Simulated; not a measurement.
WS$_{2}$: pressure coefficient of the gap from its deformation potential

These are results of DFT PBE+D3(BJ), scalar-relativistic, plane waves, PAW, not measurements. Cutoff 420 eV, mesh 12×12×4 in the first runs.

The relaxed cell is P6_3/mmc with a = 3.154 Å, c = 12.136 Å. An equation of state gives B0 = 48.4 GPa at V0 = 17.445 Å³/atom, and gaps on the k mesh of 0.766 eV at 16.904 Å³/atom, 0.887 eV at 17.427 Å³/atom, 1.005 eV at 17.949 Å³/atom.

**Question.** Predict dE_g/dP at zero pressure, and compare with cells relaxed under pressure.

**Answer.** A parabola in ln V through the three points has the slope a = dE_g/d ln V = 3.99 eV at V0. Since dP = −B d ln V, dE_g/dP = −a/B = -82.3 meV/GPa. Separate runs under pressure gave gaps (over the zone) of 1.125 eV at -2.03 GPa, 0.885 eV at -0.01 GPa, 0.746 eV at 2.02 GPa, a slope of -93.5 meV/GPa at zero. The two routes agree within 11.2 meV/GPa. Compression narrows this gap. Pressure coefficients of semilocal functionals are as a rule better than their gaps.

Spin-orbit coupling is left out, which matters for the bands of heavy elements.

Time and hardware: 19 of the runs behind this (inputs of 6 atoms) took 21 to 98 s of wall time each (median 44 s), on one thread of Arm Neoverse V2 or Intel Xeon Platinum 8259CL (Skylake/Cascade Lake). The hosts were shared, so the times are rough. The program was a development build.
